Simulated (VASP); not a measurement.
# ZrSiO4 (Zircon) (I4_1/amd) in VASP: notebook, part 2 of 2

VASP 6.6.1.

## 4. Relaxation of cell and atoms, LDA

Contents of INCAR:

```
SYSTEM = ZrSiO4
PREC = Accurate
ENCUT = 600
EDIFF = 1E-6
ISMEAR = -1
SIGMA = 0.05
LREAL = .FALSE.
LASPH = .TRUE.
NELM = 80
ALGO = Fast
ISIF = 3
LWAVE = .FALSE.
LCHARG = .FALSE.
IBRION = 2
NSW = 40
EDIFFG = -0.02
```

Contents of KPOINTS:

```
Automatic mesh
0
G
  5 5 5
  0 0 0
```

Contents of POSCAR:

```
ZrSiO4
1.0
   -3.3035000000      3.3035000000      2.9910000000
    3.3035000000     -3.3035000000      2.9910000000
    3.3035000000      3.3035000000     -2.9910000000
Zr Si O
2 2 8
Direct
    0.0000000000      0.0000000000      0.0000000000
    0.7500000000      0.2500000000      0.5000000000
    0.5000000000      0.5000000000      0.0000000000
    0.2500000000      0.7500000000      0.5000000000
    0.6797000000      0.4958000000      0.8161000000
    0.2458000000      0.9297000000      0.3161000000
    0.6797000000      0.8636000000      0.1839000000
    0.6136000000      0.9297000000      0.6839000000
    0.0703000000      0.3864000000      0.3161000000
    0.5042000000      0.3203000000      0.1839000000
    0.0703000000      0.7542000000      0.6839000000
    0.1364000000      0.3203000000      0.8161000000
```

Potentials or basis: VASP PAW LDA potentials, release 64 (Zr_sv, Si, O).

On the command line:

```sh
$ cat potpaw_LDA.64/Zr_sv/POTCAR potpaw_LDA.64/Si/POTCAR potpaw_LDA.64/O/POTCAR > POTCAR
$ mpirun -np 1 vasp_std > vasp.out
```

OUTCAR:

```text
SYSTEM = ZrSiO4
   PREC = Accurate
   ENCUT = 600
   EDIFF = 1E-6
   ISMEAR = -1
   LREAL = .FALSE.
   LASPH = .TRUE.
   NELM = 80
   ISIF = 3
   IBRION = 2
   NSW = 40
   EDIFFG = -0.02

 ion  position               nearest neighbor table
   1  0.000  0.000  0.000-   8 2.13   9 2.13   6 2.13  11 2.13  10 2.27   5 2.27  12 2.27   7 2.27
                             3 2.99   3 2.99   2 3.63   2 3.63   2 3.63   2 3.63
   2  0.750  0.250  0.500-   7 2.13  12 2.13  10 2.13   5 2.13  11 2.27   6 2.27   9 2.27   8 2.27
                             4 2.99   4 2.99   1 3.63   1 3.63   1 3.63   1 3.63
   3  0.500  0.500  0.000-   5 1.62  10 1.62   7 1.62  12 1.62   1 2.99   1 2.99
   4  0.250  0.750  0.500-   6 1.62  11 1.62   9 1.62   8 1.62   2 2.99   2 2.99
   5  0.680  0.496  0.816-   3 1.62   2 2.13   1 2.27
   6  0.246  0.930  0.316-   4 1.62   1 2.13   2 2.27
   7  0.680  0.864  0.184-   3 1.62   2 2.13   1 2.27
   8  0.614  0.930  0.684-   4 1.62   1 2.13   2 2.27
   9  0.070  0.386  0.316-   4 1.62   1 2.13   2 2.27
  10  0.504  0.320  0.184-   3 1.62   2 2.13   1 2.27
  11  0.070  0.754  0.684-   4 1.62   1 2.13   2 2.27
  12  0.136  0.320  0.816-   3 1.62   2 2.13   1 2.27

  LATTYP: Found a body centered tetragonal cell.
 ALAT       =     6.6070000000
 C/A-ratio  =     0.9054033601

  Lattice vectors:

 A1 = (  -3.3035000000,   3.3035000000,   2.9910000000)
 A2 = (   3.3035000000,  -3.3035000000,   2.9910000000)
 A3 = (   3.3035000000,   3.3035000000,  -2.9910000000)

Analysis of symmetry for initial positions (statically):
=====================================================================
 Subroutine PRICEL returns:
 Original cell was already a primitive cell.

 Routine SETGRP: Setting up the symmetry group for a
 body centered tetragonal supercell.

 Subroutine GETGRP returns: Found 16 space group operations
 (whereof  8 operations were pure point group operations)
 out of a pool of 16 trial point group operations.

The static configuration has the point symmetry D_2d.
 The point group associated with its full space group is D_4h.

Analysis of symmetry for dynamics (positions and initial velocities):
=====================================================================
[... 139 lines left out ...]
   ISMEAR =    -1;   SIGMA  =   0.05  broadening in eV -4-tet -1-fermi 0-gaus
   EFERMI_NEDOS =   21; number of points for ismear=-14 and -15
   IALGO  =     68    algorithm
   IMIX   =      4    mixing-type and parameters
     AMIX     =   0.40;   BMIX     =  1.00
     AMIX_MAG =   1.60;   BMIX_MAG =  1.00
  volume/ion in A,a.u.               =      10.88        73.42
  Fermi-wavevector in a.u.,A,eV,Ry     =   1.390475  2.627617 26.305782  1.933420
  Thomas-Fermi vector in A             =   2.514406
   LORBIT       =      0    0 simple, 1 ext, 2 COOP (PROOUT), +10 PAW based schemes
   GGA     = CA    functional components
   LHFCALC =     F    Hartree Fock is set to
   AEXX    =    0.0000 exact exchange contribution
   IVDW    =     0    specifies the selected vdW correction
   LEPSILON=     F    determine dielectric tensor
   LRPA    =     F    only Hartree local field effects (RPA)
 conjugate gradient relaxation of ions
 non-spin polarized calculation
 RMM-DIIS sequential band-by-band and
  energy-cutoff  :      600.00
  volume of cell :      130.56
 maximum number of plane-waves:      4372
 NGX is ok and might be reduce to    48
   NGX = 23   NGY = 23   NGZ = 23

--------------------------------------- Ionic step        1  -------------------------------------------

 number of electron      80.0000006 magnetization

 Free energy of the ion-electron system (eV)
  ---------------------------------------------------
  ext. energy  EPLUGINS =         0.00000000
  ---------------------------------------------------
  free energy    TOTEN  =      -115.50737869 eV

  energy without entropy =     -115.50737869  energy(sigma->0) =     -115.50737869

------------------------ aborting loop because EDIFF is reached ----------------------------------------

  FORCE on cell =-STRESS in cart. coord.  units (eV):
  Direction    XX          YY          ZZ          XY          YZ          ZX
  --------------------------------------------------------------------------------------
  -------------------------------------------------------------------------------------
  Total       -3.2520003     -3.2520003     -3.6282028      0.0000000      0.0000000      0.0000000
  in kB      -39.9058107    -39.9058107    -44.5222506      0.0000000      0.0000000      0.0000000
  external PRESSURE =     -41.4446240 kB  Pullay stress =       0.0000000 kB
[... 217 lines left out ...]
--------------------------------------- Ionic step        6  -------------------------------------------

 number of electron      80.0000007 magnetization

 Free energy of the ion-electron system (eV)
  ---------------------------------------------------
  ext. energy  EPLUGINS =         0.00000000
  ---------------------------------------------------
  free energy    TOTEN  =      -115.55231486 eV

  energy without entropy =     -115.55231486  energy(sigma->0) =     -115.55231486

 E-fermi :   5.7833     XC(G=0): -11.6507

 val. band max:        4.7188390357   @ k =   0.0000   0.0000   0.0000
 cond. band min:       9.4879531044   @ k =   0.2000   0.2000   0.2000
 fundamental gap:      4.7691140688
 Fermi energy:         5.7832922739

 k-point     1 :       0.0000    0.0000    0.0000
  band No.  band energies     occupation
      1     -42.3161      2.00000
      2     -42.2822      2.00000
      3     -20.8503      2.00000
      4     -20.8503      2.00000
      5     -20.7106      2.00000
      6     -20.6594      2.00000
[... 946 lines left out ...]
  FREE ENERGIE OF THE ION-ELECTRON SYSTEM (eV)
  ---------------------------------------------------
  free  energy   TOTEN  =      -115.5523148641 eV

  energy  without entropy=     -115.5523148640  energy(sigma->0) =     -115.55231486

 reached required accuracy - stopping structural energy minimisation
```

It took 11 min on 1 thread of Intel Xeon Platinum 8488C (Sapphire Rapids), shared host; peak memory 0.35 GiB.

Results:

| Item | Value |
| --- | --- |
| Free energy | -115.5523 eV |
| Relaxed volume | 10.66 Å³/atom |
| Relaxed cell | a = 5.510 Å, b = 5.510 Å, c = 5.510 Å, α = 106.89°, β = 106.89°, γ = 114.76° |
| Space group after relaxing (to 0.05 Å) | I4_1/amd (No. 141) |
| Energy gained by relaxing | 3.7 meV/atom |
| Ionic steps | 6 |
| Pressure after relaxing | 0.0 GPa |
| Largest force after relaxing | 0.011 eV/Å |
| Band gap on the k mesh | 4.77 eV, indirect (least direct gap 5.05 eV) |

Forces in eV/Å, atoms in the order of the input:
```
Zr   0.000  0.000  0.000
Zr   0.000  0.000  0.000
Si   0.000  0.000  0.000
Si   0.000  0.000  0.000
O    0.011  0.000  0.001
O    0.000  0.011  0.001
O   -0.011  0.000  0.001
O    0.000 -0.011  0.001
O    0.011  0.000 -0.001
O    0.000 -0.011 -0.001
O   -0.011  0.000 -0.001
O    0.000  0.011 -0.001
```

The path:
```csv
step,energy change (eV),largest force (eV/Å),pressure (GPa),volume (Å³)
1,0.0000,0.3080,-4.14,130.56
2,0.0020,0.1592,5.21,125.32
3,-0.0442,0.0927,0.29,127.93
4,-0.0442,0.0891,0.38,127.87
5,-0.0428,0.1693,-0.48,128.12
6,-0.0449,0.0108,0.05,127.96
```

Final structure:
```cif
data_structure
_symmetry_space_group_name_H-M 'P 1'
_symmetry_Int_Tables_number 1
_cell_length_a 5.5103
_cell_length_b 5.5103
_cell_length_c 5.5103
_cell_angle_alpha 106.893
_cell_angle_beta 106.893
_cell_angle_gamma 114.760
_cell_volume 127.96
loop_
_atom_site_label
_atom_site_type_symbol
_atom_site_fract_x
_atom_site_fract_y
_atom_site_fract_z
_atom_site_occupancy
Zr1 Zr 0.00000 0.00000 0.00000 1
Zr2 Zr 0.75000 0.25000 0.50000 1
Si1 Si 0.50000 0.50000 0.00000 1
Si2 Si 0.25000 0.75000 0.50000 1
O1 O 0.68082 0.49600 0.81517 1
O2 O 0.24600 0.93082 0.31517 1
O3 O 0.68082 0.86565 0.18483 1
O4 O 0.61565 0.93082 0.68483 1
O5 O 0.06918 0.38435 0.31517 1
O6 O 0.50400 0.31918 0.18483 1
O7 O 0.06918 0.75400 0.68483 1
O8 O 0.13435 0.31918 0.81517 1
```

Caveat: an odd mesh through Γ misses points on the zone boundary, where band edges often lie.

## 5. For comparison

An earlier run on the cell as given: functional PBE; potentials or basis VASP PAW PBE potentials, release 64 (Zr_sv, Si, O); cutoff 520 eV; k mesh 6 × 6 × 6; occupations fermi-dirac, width 0.05 eV; no spin polarisation.

- Pressure: 7.0 GPa
- Largest force: 0.371 eV/Å
- Band gap on the k mesh: 4.74 eV, indirect (least direct gap 4.97 eV)

## 6. The runs side by side

```csv
task,level,potentials or basis,cell,k mesh,cutoff (eV),smearing,other keys,gap on the mesh (eV),pressure (GPa),largest force (eV/Å)
single point,vdW-DF,"VASP PAW PBE potentials, release 64 (O, Zr_sv, Si)",as given,6 × 6 × 6,520,gaussian 0.05 eV,-,4.82,11.9,0.31
electron localisation function,PBEsol+D3(BJ),"VASP PAW PBE potentials, release 64 (Zr_sv, Si, O)",as given,6 × 6 × 6,520,tetrahedron,PREC = Normal; LASPH = no,4.68,-1.1,0.48
relaxation of cell and atoms,LDA,"VASP PAW LDA potentials, release 64 (Zr_sv, Si, O)",relaxed,5 × 5 × 5,600,fermi-dirac 0.05 eV,-,4.77,0.0,0.01
single point,PBE,"VASP PAW PBE potentials, release 64 (Zr_sv, Si, O)",as given,6 × 6 × 6,520,fermi-dirac 0.05 eV,-,4.74,7.0,0.37
```

Alike in all rows: no spin polarisation.

Caveats: the PAW data sets were made with another functional, which shifts forces and pressure a little (some runs); an odd mesh through Γ misses points on the zone boundary, where band edges often lie (some runs).

Total energies depend on the potentials used, so only differences within one code and one set of settings carry meaning.
